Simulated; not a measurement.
Geometry optimisation: input, command and trajectory.

```yaml
crystal:
  lattice:
    - [2.9896833342, 1.7260944778, 3.9425515572]
    - [-2.9896833342, 1.7260944778, 3.9425515572]
    - [0.0, -3.4521889556, 3.9425515572]
  atoms:
    - { symbol: B, position: [0.1840465, 0.7173267, 0.1840465] }
    - { symbol: B, position: [0.1840465, 0.1840465, 0.7173267] }
    - { symbol: B, position: [0.7173267, 0.1840465, 0.1840465] }
    - { symbol: B, position: [0.2826733, 0.8159535, 0.8159535] }
    - { symbol: B, position: [0.8159535, 0.2826733, 0.8159535] }
    - { symbol: B, position: [0.8159535, 0.8159535, 0.2826733] }
    - { symbol: B, position: [0.01281765, 0.32655965, 0.01281765] }
    - { symbol: B, position: [0.01281765, 0.01281765, 0.32655965] }
    - { symbol: B, position: [0.32655965, 0.01281765, 0.01281765] }
    - { symbol: B, position: [0.67344035, 0.98718235, 0.98718235] }
    - { symbol: B, position: [0.98718235, 0.67344035, 0.98718235] }
    - { symbol: B, position: [0.98718235, 0.98718235, 0.67344035] }
    - { symbol: P, position: [0.40525432, 0.40525432, 0.40525432] }
    - { symbol: P, position: [0.59474568, 0.59474568, 0.59474568] }
basis:
  ecutwfc: 500
kpoints:
  mp_grid: { grid: [6, 6, 6] }
hamiltonian:
  xc: r2scan
scf:
  occupations: { method: gaussian, width: 0.02 }
output:
  forces: true
  stress: true
  eigenvalues: true
  write_density: true
  write_potential: true
  elf: true
  volumetric_format: npy
relax:
  adjacent_minimum: "off"
  f_tol: 0.005
  max_steps: 80
  cell: { stress_tol: 0.05 }
```

```bash
dft run input.yaml --threads 4 --pin off --max-ram 10240MiB --backend cpu --events-out ev --progress --plain --runs-dir out
```

The calculation used DFT r2SCAN, scalar-relativistic, plane waves, PAW.

Of 5 frames 4 are shown, positions in Å and forces in eV/Å; the SCF threshold varies from step to step. Steps run on the plane waves of an earlier cell, with a Pulay correction in the pressure. The basis is chosen afresh for the last frame, the zero of the energies, and at times for earlier ones too; energy and pressure can step there, also at an unchanged geometry. Where two frames share a geometry here, they differ by under 2 meV/atom and 0.3 GPa.

```xyz
14
Lattice="2.9897 1.7261 3.9426 -2.9897 1.7261 3.9426 0.0000 -3.4522 3.9426" Properties=species:S:1:pos:R:3:forces:R:3 pbc="T T T" step=1 free_energy_over_end_meV_per_atom=0.02 pressure_GPa=0.01
B    -1.5943    0.9205    4.2793   -0.0362    0.0209   -0.0142
B     0.0000   -1.8410    4.2793    0.0000   -0.0418   -0.0142
B     1.5943    0.9205    4.2793    0.0362    0.0209   -0.0142
B    -1.5943   -0.9205    7.5483   -0.0362   -0.0209    0.0142
B     1.5943   -0.9205    7.5483    0.0362   -0.0209    0.0142
B     0.0000    1.8410    7.5483    0.0000    0.0418    0.0142
B    -0.9380    0.5415    1.3885   -0.0045    0.0026   -0.0129
B     0.0000   -1.0831    1.3885    0.0000   -0.0052   -0.0129
B     0.9380    0.5415    1.3885    0.0045    0.0026   -0.0129
B    -0.9380   -0.5415   10.4391   -0.0045   -0.0026    0.0129
B     0.9380   -0.5415   10.4391    0.0045   -0.0026    0.0129
B     0.0000    1.0831   10.4391    0.0000    0.0052    0.0129
P     0.0000    0.0000    4.7932    0.0000    0.0000   -0.0249
P     0.0000    0.0000    7.0344    0.0000    0.0000    0.0249
14
Lattice="2.9896 1.7261 3.9436 -2.9896 1.7261 3.9436 0.0000 -3.4521 3.9436" Properties=species:S:1:pos:R:3:forces:R:3 pbc="T T T" step=2 free_energy_over_end_meV_per_atom=0.00 pressure_GPa=-0.01
B    -1.5949    0.9208    4.2803   -0.0145    0.0084   -0.0077
B     0.0000   -1.8416    4.2803    0.0000   -0.0168   -0.0077
B     1.5949    0.9208    4.2803    0.0145    0.0084   -0.0077
B    -1.5949   -0.9208    7.5507   -0.0145   -0.0084    0.0077
B     1.5949   -0.9208    7.5507    0.0145   -0.0084    0.0077
B     0.0000    1.8416    7.5507    0.0000    0.0168    0.0077
B    -0.9381    0.5416    1.3887   -0.0023    0.0013   -0.0069
B     0.0000   -1.0832    1.3887    0.0000   -0.0027   -0.0069
B     0.9381    0.5416    1.3887    0.0023    0.0013   -0.0069
B    -0.9381   -0.5416   10.4423   -0.0023   -0.0013    0.0069
B     0.9381   -0.5416   10.4423    0.0023   -0.0013    0.0069
B     0.0000    1.0832   10.4423    0.0000    0.0027    0.0069
P     0.0000    0.0000    4.7938    0.0000    0.0000   -0.0072
P     0.0000    0.0000    7.0371    0.0000    0.0000    0.0072
14
Lattice="2.9900 1.7263 3.9429 -2.9900 1.7263 3.9429 0.0000 -3.4525 3.9429" Properties=species:S:1:pos:R:3:forces:R:3 pbc="T T T" step=3 free_energy_over_end_meV_per_atom=0.00 pressure_GPa=-0.01
B    -1.5955    0.9212    4.2793   -0.0005    0.0003   -0.0015
B     0.0000   -1.8423    4.2793    0.0000   -0.0005   -0.0015
B     1.5955    0.9212    4.2793    0.0005    0.0003   -0.0015
B    -1.5955   -0.9212    7.5493   -0.0005   -0.0003    0.0015
B     1.5955   -0.9212    7.5493    0.0005   -0.0003    0.0015
B     0.0000    1.8423    7.5493    0.0000    0.0005    0.0015
B    -0.9382    0.5417    1.3884   -0.0008    0.0004   -0.0010
B     0.0000   -1.0833    1.3884    0.0000   -0.0009   -0.0010
B     0.9382    0.5417    1.3884    0.0008    0.0004   -0.0010
B    -0.9382   -0.5417   10.4402   -0.0008   -0.0004    0.0010
B     0.9382   -0.5417   10.4402    0.0008   -0.0004    0.0010
B     0.0000    1.0833   10.4402    0.0000    0.0009    0.0010
P     0.0000    0.0000    4.7921    0.0000    0.0000    0.0051
P     0.0000    0.0000    7.0365    0.0000    0.0000   -0.0051
14
Lattice="2.9899 1.7262 3.9431 -2.9899 1.7262 3.9431 0.0000 -3.4524 3.9431" Properties=species:S:1:pos:R:3:forces:R:3 pbc="T T T" step=5 free_energy_over_end_meV_per_atom=0.00 pressure_GPa=0.00
B    -1.5954    0.9211    4.2795    0.0003   -0.0001   -0.0004
B     0.0000   -1.8422    4.2795    0.0000    0.0003   -0.0004
B     1.5954    0.9211    4.2795   -0.0003   -0.0001   -0.0004
B    -1.5954   -0.9211    7.5499    0.0003    0.0001    0.0004
B     1.5954   -0.9211    7.5499   -0.0003    0.0001    0.0004
B     0.0000    1.8422    7.5499    0.0000   -0.0003    0.0004
B    -0.9382    0.5417    1.3884   -0.0005    0.0003   -0.0002
B     0.0000   -1.0833    1.3884    0.0000   -0.0005   -0.0002
B     0.9382    0.5417    1.3884    0.0005    0.0003   -0.0002
B    -0.9382   -0.5417   10.4410   -0.0005   -0.0003    0.0002
B     0.9382   -0.5417   10.4410    0.0005   -0.0003    0.0002
B     0.0000    1.0833   10.4410    0.0000    0.0005    0.0002
P     0.0000    0.0000    4.7926    0.0000    0.0000    0.0008
P     0.0000    0.0000    7.0368    0.0000    0.0000   -0.0008
```

Time: 30 s on 4 threads of Intel(R) Xeon(R) Processor @ 2.70GHz, with other jobs on the host, peak memory 0.82 GiB.